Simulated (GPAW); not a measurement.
The system is BW.

```
W B
1.0
     1.58091   -4.24112    0.00000
     1.58091    4.24112    0.00000
     0.00000    0.00000    3.09513
W B
2 2
Direct
  0.14461 0.85539 0.25000
  0.85539 0.14461 0.75000
  0.43898 0.56102 0.25000
  0.56102 0.43898 0.75000
```

The cell comes from a database or a generator and needn't be the stable form of this composition.

Base run:

* Program: GPAW 26.7.0
* Functional: PBEsol
* Potentials or basis: PAW data sets generated in the run's folder for this functional
* Cutoff: 800 eV
* Basis: pw
* k mesh: 6 × 6 × 6
* Occupations: fermi-dirac, width 0.05 eV
* Spin: no spin polarisation

Its results: pressure -4.1 GPa; largest force 0.035 eV/Å.

**Question.** The run is repeated on the same cell with these changes: functional from PBEsol to LDA; potentials or basis from PAW data sets generated in the run's folder for this functional to the program's PAW data sets (release 1.2.1) made for this functional. What comes out?

**Answer.** Pressure -11.0 GPa; largest force 0.037 eV/Å.

Wall-clock times with 4 atoms in the input: LDA band structure, 3.1 min; PBEsol band structure, 3.1 min. They ran on one thread of Arm Neoverse V2. Each time covers all that its run computed. The hosts were shared with other jobs.
